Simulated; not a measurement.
**Perturbing BaTiO3**

Base: a structure deposited in the COD, ions relaxed with PBE at fixed cell.

```yaml
crystal:
  lattice:
    - [3.99980, 0.00000, 0.00000]
    - [0.00000, 3.99980, 0.00000]
    - [0.00000, 0.00000, 4.01800]
  atoms:
    - { symbol: Ba, position: [0.00000, 0.00000, 0.99703] }
    - { symbol: Ti, position: [0.50000, 0.50000, 0.48265] }
    - { symbol: O, position: [0.50000, 0.50000, 0.02227] }
    - { symbol: O, position: [0.50000, 0.00000, 0.51302] }
    - { symbol: O, position: [0.00000, 0.50000, 0.51302] }
```

Atoms are numbered from 1 in the order listed; like atoms form one site, named after its first atom.

All values are calculated (DFT, PBE, plane waves and PAW, scalar-relativistic, 420 eV cutoff, Γ-centred 8×8×8 k-points, Fermi–Dirac smearing 0.02 eV), not measured.

Gradients in 10²¹ V/m²:

```csv
site,atoms,V_zz base,η base,V_zz variant,η variant
Ba,1,-0.69,0.00,-0.39,0.00
Ti,2,-0.10,0.00,-1.60,0.00
O3,3,1.59,0.00,1.60,0.00
O4,"4, 5",2.80,0.05,2.74,0.22
```

(1) Which change was made?
A. z compressed by 2 %, ions relaxed
B. volume scaled by 0.98, ions relaxed
C. volume scaled by 1.06, ions relaxed
D. z stretched by 3 %, ions relaxed

Answers

(1) A. The largest change of V_zz is on Ti, from -0.10 to -1.60. In per cent, |V_zz| changes by -44 on Ba, -2 to +1 on O (all sites that start above 0.5). Where |V_zz| stays above 0.1, η moves most on O4, from 0.05 to 0.22.

Without spin–orbit coupling (the program notes it for Ba) the gradients can shift by some per cent, and by up to a factor of two, as the program warns.
For the base: At this cell the principal stresses reach 5 GPa in size with PBE, which can matter for small gradients.
For the variant: At this changed cell the PBE pressure is 6 GPa.

Timing: 5 timed runs behind this (inputs of 5 atoms) took 42 to 63 s of wall time each (median 55 s), on one thread of Intel Xeon Platinum 8488C (Sapphire Rapids). Launch command: `dft run input.yaml --threads 1 --pin off --max-ram 3072MiB --backend cpu --events-out ev --progress --plain --runs-dir out`. The hosts were shared, so the times are rough. The program was a development build.
